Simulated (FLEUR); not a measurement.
# GaAs (P6_3mc) in FLEUR: band structure with r2SCAN

Aim: the band structure of GaAs with r2SCAN.

Everything below comes from runs of FLEUR MaX-R8.1 (later development tree). Logs are shortened: lines on timing, memory, paths and dates and some standing lists are left out, and cuts for length are marked.

**1. Starting point**

It takes space group P6_3mc (No. 186, hexagonal). The conventional cell has a = 3.994 Å, b = 3.994 Å, c = 6.586 Å, α = 90.00°, β = 90.00°, γ = 120.00°. As (site symmetry 3m) has 4 Ga at 2.45 to 2.46 Å as nearest neighbours. Around Ga (site symmetry 3m) lie 4 As at 2.45 to 2.46 Å.

Measurements of this composition are mostly on another form, of space group No. 216.

**2. Band structure, r2SCAN**

inp.xml reads:

```xml
<?xml version="1.0" encoding="UTF-8" standalone="no"?>
<fleurInput fleurInputVersion="0.39">
   <comment>
      GaAs                                                                                                
   </comment>
   <calculationSetup>
      <cutoffs Kmax="4.58" Gmax="14.2" GmaxXC="14.2" numbands="0"/>
      <scfLoop itmax="80" minDistance="0.0001" maxIterBroyd="30" imix="Anderson" alpha="0.05" precondParam="0.0" spinf="2.0" sdNocoIR="T"/>
      <coreElectrons ctail="F" frcor="F" kcrel="0" coretail_lmax="0"/>
      <xcFunctional name="LibXC" relativisticCorrections="F">
         <LibXCName exchange="mgga_x_r2scan" correlation="mgga_c_r2scan"/>
         <AuxGGA exchange="117" correlation="130"/>
      </xcFunctional>
      <magnetism jspins="1"/>
      <soc l_soc="F" theta="0.0" phi="0.0" spav="F"/>
      <expertModes spex="0" secvar="F"/>
      <geometryOptimization l_f="F" forcealpha="1.0" forcemix="BFGS" epsdisp="0.00001" epsforce="0.00001"/>
      <ldaU l_linMix="F" mixParam="0.05" spinf="1.0"/>
   </calculationSetup>
   <cell>
      <bzIntegration valenceElectrons="84.0" mode="hist" fermiSmearingEnergy="0.00183747">
         <kPointListSelection listName="default-1"/>
         <!-- k-points included here -->
         <xi:include xmlns:xi="http://www.w3.org/2001/XInclude" href="kpts.xml"> </xi:include>
      </bzIntegration>
[... 39 lines left out ...]
         <lo type="SCLO" l="1" n="3" eDeriv="0"/>
         <lo type="SCLO" l="1" n="3" eDeriv="1"/>
         <lo type="HELO" l="2" n="4" eDeriv="0"/>
         <lo type="HELO" l="2" n="4" eDeriv="1"/>
         <lo type="SCLO" l="3" n="4" eDeriv="2"/>
      </species>
   </atomSpecies>
   <atomGroups>
      <atomGroup species="Arsenic (As)">
         <relPos label="                   1">-1.000/3.000 1.000/3.000 -.1259841000</relPos>
         <relPos label="                   2">1.000/3.000 -1.000/3.000 .3740159000</relPos>
         <force calculate="T" relaxXYZ="TTT"/>
      </atomGroup>
      <atomGroup species="Gallium (Ga)">
         <relPos label="                   3">-1.000/3.000 1.000/3.000 .4999841000</relPos>
         <relPos label="                   4">1.000/3.000 -1.000/3.000 -.0000159000</relPos>
         <force calculate="T" relaxXYZ="TTT"/>
      </atomGroup>
   </atomGroups>
   <output dos="F" band="F" slice="F">
      <checks vchk="F" cdinf="F"/>
      <bandDOS minEnergy="-.5*Htr" maxEnergy="0.5*Htr" sigma="0.015" storeEVData="T"/>
      <vacuumDOS vacdos="F" integ="F" star="F" nstars="0" locx1="0.0" locy1="0.0" locx2="0.0" locy2="0.0" nstm="0" tworkf="0.0"/>
      <unfoldingBand unfoldBand="F" supercellX="1" supercellY="1" supercellZ="1"/>
      <plotting iplot="0" polar="F">
         <plot TwoD="T" vec1="  1.0  0.0  0.0" vec2="  0.0  1.0  0.0" vec3="  0.0  0.0  1.0" zero="  0.0  0.0  0.0" file="plot"/>
      </plotting>
      <chargeDensitySlicing numkpt="0" minEigenval="0.0" maxEigenval="0.0" nnne="0" pallst="F"/>
      <specialOutput eonly="F"/>
      <moessbauerParams electricFieldGradient="T" isomerShift="T" coreHyperfine="T" valenceHyperfine="T"/>
      <magneticCircularDichroism mcd="F" energyLo="-10.0" energyUp="0.0"/>
   </output>
  <!-- We include the file relax.xml here to enable relaxations (see documentation) -->
  <xi:include xmlns:xi="http://www.w3.org/2001/XInclude" href="relax.xml"> <xi:fallback/> </xi:include>
</fleurInput>
```

crystal.txt reads:

```
GaAs
&input cartesian=F /
3.9935904432  0.0000000000  0.0000000000
-1.9967952216  3.4585507761  0.0000000000
0.0000000000  0.0000000000  6.5861091900
1.8897261246
1.0 1.0 1.0

4
33 0.6666666666  0.3333333332  0.8740159000
33 0.3333333332  0.6666666666  0.3740159000
31 0.6666666666  0.3333333332  0.4999841000
31 0.3333333332  0.6666666666  0.9999841000

&kpt div1=8 div2=8 div3=4 gamma=T /
```

inp.xml (bands) reads:

```
<?xml version="1.0" encoding="UTF-8" standalone="no"?>
<fleurInput fleurInputVersion="0.39">
   <comment>
      GaAs                                                                                                
   </comment>
   <calculationSetup>
      <cutoffs Kmax="4.58" Gmax="14.2" GmaxXC="14.2" numbands="0"/>
      <scfLoop itmax="80" minDistance="0.0001" maxIterBroyd="30" imix="Anderson" alpha="0.05" precondParam="0.0" spinf="2.0" sdNocoIR="T"/>
      <coreElectrons ctail="F" frcor="F" kcrel="0" coretail_lmax="0"/>
      <xcFunctional name="LibXC" relativisticCorrections="F">
         <LibXCName exchange="mgga_x_r2scan" correlation="mgga_c_r2scan"/>
         <AuxGGA exchange="117" correlation="130"/>
      </xcFunctional>
      <magnetism jspins="1"/>
      <soc l_soc="F" theta="0.0" phi="0.0" spav="F"/>
      <expertModes spex="0" secvar="F"/>
      <geometryOptimization l_f="F" forcealpha="1.0" forcemix="BFGS" epsdisp="0.00001" epsforce="0.00001"/>
      <ldaU l_linMix="F" mixParam="0.05" spinf="1.0"/>
   </calculationSetup>
   <cell>
      <bzIntegration valenceElectrons="84.0" mode="hist" fermiSmearingEnergy="0.00183747">
         <kPointListSelection listName="path-1"/>
         <!-- k-points included here -->
         <xi:include xmlns:xi="http://www.w3.org/2001/XInclude" href="kpts.xml"> </xi:include>
      </bzIntegration>
[... 40 lines left out ...]
         <lo type="SCLO" l="1" n="3" eDeriv="1"/>
         <lo type="HELO" l="2" n="4" eDeriv="0"/>
         <lo type="HELO" l="2" n="4" eDeriv="1"/>
         <lo type="SCLO" l="3" n="4" eDeriv="2"/>
      </species>
   </atomSpecies>
   <atomGroups>
      <atomGroup species="Arsenic (As)">
         <relPos label="                   1">-1.000/3.000 1.000/3.000 -.1259841000</relPos>
         <relPos label="                   2">1.000/3.000 -1.000/3.000 .3740159000</relPos>
         <force calculate="T" relaxXYZ="TTT"/>
      </atomGroup>
      <atomGroup species="Gallium (Ga)">
         <relPos label="                   3">-1.000/3.000 1.000/3.000 .4999841000</relPos>
         <relPos label="                   4">1.000/3.000 -1.000/3.000 -.0000159000</relPos>
         <force calculate="T" relaxXYZ="TTT"/>
      </atomGroup>
   </atomGroups>
   <output dos="F" band="T" slice="F">
      <checks vchk="F" cdinf="F"/>
      <bandDOS minEnergy="-.5*Htr" maxEnergy="0.5*Htr" sigma="0.015" storeEVData="T"/>
      <vacuumDOS vacdos="F" integ="F" star="F" nstars="0" locx1="0.0" locy1="0.0" locx2="0.0" locy2="0.0" nstm="0" tworkf="0.0"/>
      <unfoldingBand unfoldBand="F" supercellX="1" supercellY="1" supercellZ="1"/>
      <plotting iplot="0" polar="F">
         <plot TwoD="T" vec1="  1.0  0.0  0.0" vec2="  0.0  1.0  0.0" vec3="  0.0  0.0  1.0" zero="  0.0  0.0  0.0" file="plot"/>
      </plotting>
      <chargeDensitySlicing numkpt="0" minEigenval="0.0" maxEigenval="0.0" nnne="0" pallst="F"/>
      <specialOutput eonly="F"/>
      <moessbauerParams electricFieldGradient="T" isomerShift="T" coreHyperfine="T" valenceHyperfine="T"/>
      <magneticCircularDichroism mcd="F" energyLo="-10.0" energyUp="0.0"/>
   </output>
  <!-- We include the file relax.xml here to enable relaxations (see documentation) -->
  <xi:include xmlns:xi="http://www.w3.org/2001/XInclude" href="relax.xml"> <xi:fallback/> </xi:include>
</fleurInput>
```

Potentials or basis: all-electron, FLAPW.

On the command line:

```
> inpgen -f crystal.txt -profile fastHighL
> # inp.xml edited to the form shown
> mpirun -n 4 fleur_MPI -pe_per_kpt 1
> mpirun -n 4 fleur_MPI -pe_per_kpt 1   # second run, on inp.xml (bands)
```

What it wrote:

```text
Welcome to FLEUR        (www.flapw.de)
      MaX-Release 8.1          (www.max-centre.eu)

 func_ids         498         497         498         497
 func_ids         498         497         498         497
 MetaGGA potential functional detected - V_tau will be computed
 Auxiliary Potential for radial basis: exchange=         117  correlation=         130
 func_ids         498         497         498         497
 MetaGGA potential functional detected - V_tau will be computed
 Auxiliary Potential for radial basis: exchange=         117  correlation=         130
The functional 'Re-regularized SCAN exchange by Furness et al' is an exchange functional, it belongs to the 'MGGA' family and is defined in the reference(s):
 func_ids         498         497         498         497
 MetaGGA potential functional detected - V_tau will be computed
 Auxiliary Potential for radial basis: exchange=         117  correlation=         130
The functional 'Re-regularized SCAN exchange by Furness et al' is an exchange functional, it belongs to the 'MGGA' family and is defined in the reference(s):
 MetaGGA potential functional detected - V_tau will be computed
 Auxiliary Potential for radial basis: exchange=         117  correlation=         130
The functional 'Re-regularized SCAN exchange by Furness et al' is an exchange functional, it belongs to the 'MGGA' family and is defined in the reference(s):
[1] J. W. Furness, A. D. Kaplan, J. Ning, J. P. Perdew, and J. Sun.,  J. Phys. Chem. Lett. 11, 8208-8215 (2020)
[... 10 lines left out ...]
[2] J. W. Furness, A. D. Kaplan, J. Ning, J. P. Perdew, and J. Sun.,  J. Phys. Chem. Lett. 11, 9248-9248 (2020)
 Using same functional for VXC and EXC
[1] J. W. Furness, A. D. Kaplan, J. Ning, J. P. Perdew, and J. Sun.,  J. Phys. Chem. Lett. 11, 8208-8215 (2020)
[2] J. W. Furness, A. D. Kaplan, J. Ning, J. P. Perdew, and J. Sun.,  J. Phys. Chem. Lett. 11, 9248-9248 (2020)
The functional 'Re-regularized SCAN correlation by Furness et al' is a correlation functional, it belongs to the 'MGGA' family and is defined in the reference(s):
[1] J. W. Furness, A. D. Kaplan, J. Ning, J. P. Perdew, and J. Sun.,  J. Phys. Chem. Lett. 11, 8208-8215 (2020)
[2] J. W. Furness, A. D. Kaplan, J. Ning, J. P. Perdew, and J. Sun.,  J. Phys. Chem. Lett. 11, 9248-9248 (2020)
 Using same functional for VXC and EXC
[1] J. W. Furness, A. D. Kaplan, J. Ning, J. P. Perdew, and J. Sun.,  J. Phys. Chem. Lett. 11, 8208-8215 (2020)
[2] J. W. Furness, A. D. Kaplan, J. Ning, J. P. Perdew, and J. Sun.,  J. Phys. Chem. Lett. 11, 9248-9248 (2020)
The functional 'Re-regularized SCAN correlation by Furness et al' is a correlation functional, it belongs to the 'MGGA' family and is defined in the reference(s):
[1] J. W. Furness, A. D. Kaplan, J. Ning, J. P. Perdew, and J. Sun.,  J. Phys. Chem. Lett. 11, 8208-8215 (2020)
[2] J. W. Furness, A. D. Kaplan, J. Ning, J. P. Perdew, and J. Sun.,  J. Phys. Chem. Lett. 11, 9248-9248 (2020)
 Using same functional for VXC and EXC

 ========== k-point set info ==========
 Selected k-point list: default-1
 k-point list type: mesh
 8 x 8 x 4
 Number of k points: 30

 ------------Calculation Setup---------------------------
 Number of MPI-tasks      :            4
 Number of PE/node        :            4
 Number of OMP-threads    :            1
 Using exactly            1  PE per kpt
 Using exactly            1  PE per kpt
 Using exactly            1  PE per kpt
 k-points in parallel     :            4
 pe's per k-point         :            1
 No of k-point loops      :            7
 Info/Warning             : your k-point parallelism is not fully load-balanced
 Using exactly            1  PE per kpt
 Eigenvalue solver        :       lapack
 Number of basis functions:         1187
 Approximate size of matrices (H+S) per k-point:         0.042 GB
 --------------------------------------------------------
The functional 'Hammer, Hansen, and Norskov' is an exchange functional, it belongs to the 'GGA' family and is defined in the reference(s):
[1] B. Hammer, L. B. Hansen, and J. K. Nørskov.,  Phys. Rev. B 59, 7413 (1999)
The functional 'Perdew, Burke & Ernzerhof' is a correlation functional, it belongs to the 'GGA' family and is defined in the reference(s):
[1] J. P. Perdew, K. Burke, and M. Ernzerhof.,  Phys. Rev. Lett. 77, 3865 (1996)
[2] J. P. Perdew, K. Burke, and M. Ernzerhof.,  Phys. Rev. Lett. 78, 1396 (1997)
 Using same functional for VXC and EXC
 Using auxiliary GGA potential for the first iteration of MetaGGA calculation.
The functional 'Hammer, Hansen, and Norskov' is an exchange functional, it belongs to the 'GGA' family and is defined in the reference(s):
[1] B. Hammer, L. B. Hansen, and J. K. Nørskov.,  Phys. Rev. B 59, 7413 (1999)
The functional 'Perdew, Burke & Ernzerhof' is a correlation functional, it belongs to the 'GGA' family and is defined in the reference(s):
[1] J. P. Perdew, K. Burke, and M. Ernzerhof.,  Phys. Rev. Lett. 77, 3865 (1996)
[2] J. P. Perdew, K. Burke, and M. Ernzerhof.,  Phys. Rev. Lett. 78, 1396 (1997)
 Using same functional for VXC and EXC
 Using auxiliary GGA potential for the first iteration of MetaGGA calculation.
The functional 'Hammer, Hansen, and Norskov' is an exchange functional, it belongs to the 'GGA' family and is defined in the reference(s):
[1] B. Hammer, L. B. Hansen, and J. K. Nørskov.,  Phys. Rev. B 59, 7413 (1999)
The functional 'Perdew, Burke & Ernzerhof' is a correlation functional, it belongs to the 'GGA' family and is defined in the reference(s):
[1] J. P. Perdew, K. Burke, and M. Ernzerhof.,  Phys. Rev. Lett. 77, 3865 (1996)
[2] J. P. Perdew, K. Burke, and M. Ernzerhof.,  Phys. Rev. Lett. 78, 1396 (1997)
 Using same functional for VXC and EXC
 Using auxiliary GGA potential for the first iteration of MetaGGA calculation.
The functional 'Hammer, Hansen, and Norskov' is an exchange functional, it belongs to the 'GGA' family and is defined in the reference(s):
[1] B. Hammer, L. B. Hansen, and J. K. Nørskov.,  Phys. Rev. B 59, 7413 (1999)
The functional 'Perdew, Burke & Ernzerhof' is a correlation functional, it belongs to the 'GGA' family and is defined in the reference(s):
[1] J. P. Perdew, K. Burke, and M. Ernzerhof.,  Phys. Rev. Lett. 77, 3865 (1996)
[2] J. P. Perdew, K. Burke, and M. Ernzerhof.,  Phys. Rev. Lett. 78, 1396 (1997)
 Using same functional for VXC and EXC
 Using auxiliary GGA potential for the first iteration of MetaGGA calculation.
 Reset of history
 Reset of history
 Iteration:     1   Distance:      19.20753982 me/bohr^3
The functional 'Hammer, Hansen, and Norskov' is an exchange functional, it belongs to the 'GGA' family and is defined in the reference(s):
[1] B. Hammer, L. B. Hansen, and J. K. Nørskov.,  Phys. Rev. B 59, 7413 (1999)
The functional 'Perdew, Burke & Ernzerhof' is a correlation functional, it belongs to the 'GGA' family and is defined in the reference(s):
[1] J. P. Perdew, K. Burke, and M. Ernzerhof.,  Phys. Rev. Lett. 77, 3865 (1996)
[2] J. P. Perdew, K. Burke, and M. Ernzerhof.,  Phys. Rev. Lett. 78, 1396 (1997)
 Using same functional for VXC and EXC
The functional 'Hammer, Hansen, and Norskov' is an exchange functional, it belongs to the 'GGA' family and is defined in the reference(s):
[1] B. Hammer, L. B. Hansen, and J. K. Nørskov.,  Phys. Rev. B 59, 7413 (1999)
The functional 'Perdew, Burke & Ernzerhof' is a correlation functional, it belongs to the 'GGA' family and is defined in the reference(s):
[1] J. P. Perdew, K. Burke, and M. Ernzerhof.,  Phys. Rev. Lett. 77, 3865 (1996)
[2] J. P. Perdew, K. Burke, and M. Ernzerhof.,  Phys. Rev. Lett. 78, 1396 (1997)
 Using same functional for VXC and EXC
The functional 'Hammer, Hansen, and Norskov' is an exchange functional, it belongs to the 'GGA' family and is defined in the reference(s):
[1] B. Hammer, L. B. Hansen, and J. K. Nørskov.,  Phys. Rev. B 59, 7413 (1999)
The functional 'Perdew, Burke & Ernzerhof' is a correlation functional, it belongs to the 'GGA' family and is defined in the reference(s):
[1] J. P. Perdew, K. Burke, and M. Ernzerhof.,  Phys. Rev. Lett. 77, 3865 (1996)
[... 345 lines left out ...]
 Using same functional for VXC and EXC
The functional 'Hammer, Hansen, and Norskov' is an exchange functional, it belongs to the 'GGA' family and is defined in the reference(s):
[1] B. Hammer, L. B. Hansen, and J. K. Nørskov.,  Phys. Rev. B 59, 7413 (1999)
The functional 'Perdew, Burke & Ernzerhof' is a correlation functional, it belongs to the 'GGA' family and is defined in the reference(s):
[1] J. P. Perdew, K. Burke, and M. Ernzerhof.,  Phys. Rev. Lett. 77, 3865 (1996)
[2] J. P. Perdew, K. Burke, and M. Ernzerhof.,  Phys. Rev. Lett. 78, 1396 (1997)
 Using same functional for VXC and EXC
The functional 'Hammer, Hansen, and Norskov' is an exchange functional, it belongs to the 'GGA' family and is defined in the reference(s):
[1] B. Hammer, L. B. Hansen, and J. K. Nørskov.,  Phys. Rev. B 59, 7413 (1999)
The functional 'Perdew, Burke & Ernzerhof' is a correlation functional, it belongs to the 'GGA' family and is defined in the reference(s):
[1] J. P. Perdew, K. Burke, and M. Ernzerhof.,  Phys. Rev. Lett. 77, 3865 (1996)
[2] J. P. Perdew, K. Burke, and M. Ernzerhof.,  Phys. Rev. Lett. 78, 1396 (1997)
 Using same functional for VXC and EXC
 Iteration:    16   Distance:       0.00004726 me/bohr^3

 ********************************************************************
 Run finished successfully
 Stop message:
   all done
 ********************************************************************
```

It took 3.1 min on 4 MPI ranks of Intel Xeon Platinum 8488C (Sapphire Rapids), shared host.

What came out:

```
Free energy                                           : -228880.5764 eV
Band gap on the k mesh                                : 0.97 eV, direct
Band gap along the path                               : 0.97 eV, direct
Valence electrons inside the program's atomic spheres : As 18.83; Ga 19.12 (radii As 2.14, Ga 2.14 bohr)
```

Levels at the corners of the path, in eV from the valence-band top:
| point | band 40 | band 41 | band 42 | band 43 | band 44 | band 45 |
| --- | --- | --- | --- | --- | --- | --- |
| Γ | -0.18 | 0.00 | 0.00 | 0.97 | 1.08 | 3.80 |
| M | -2.81 | -2.47 | -1.27 | 1.61 | 2.69 | 4.08 |
| K | -3.14 | -3.14 | -2.90 | 2.47 | 5.13 | 5.13 |
| Γ | -0.18 | 0.00 | 0.00 | 0.97 | 1.08 | 3.80 |
| A | -0.73 | -0.73 | -0.73 | 1.83 | 1.83 | 4.65 |
| L | -2.27 | -2.16 | -2.16 | 1.59 | 1.59 | 3.27 |
| H | -3.95 | -1.82 | -1.82 | 2.42 | 2.42 | 5.07 |
| A | -0.73 | -0.73 | -0.73 | 1.83 | 1.83 | 4.65 |
| L | -2.27 | -2.16 | -2.16 | 1.59 | 1.59 | 3.27 |
| M | -2.81 | -2.47 | -1.27 | 1.61 | 2.69 | 4.08 |
| K | -3.14 | -3.14 | -2.90 | 2.47 | 5.13 | 5.13 |
| H | -3.95 | -1.82 | -1.82 | 2.42 | 2.42 | 5.07 |

Core levels (eV from the Fermi level):
```
atom                                                                     levels
1 As  1s1/2 -11710.9, 2s1/2 -1480.1, 2p1/2 -1321.4, 2p3/2 -1284.9, 3s1/2 -184.3
2 As  1s1/2 -11710.9, 2s1/2 -1480.1, 2p1/2 -1321.4, 2p3/2 -1284.9, 3s1/2 -184.3
3 Ga                1s1/2 -10223.2, 2s1/2 -1256.9, 2p1/2 -1111.8, 2p3/2 -1084.1
4 Ga                1s1/2 -10223.2, 2s1/2 -1256.9, 2p1/2 -1111.8, 2p3/2 -1084.1
```

Caveat: the meta-GGA is that of a development version, with a GGA for the radial functions and cores and without core tails. r2SCAN opens gaps a little over a GGA but as a rule still falls short of measured ones.
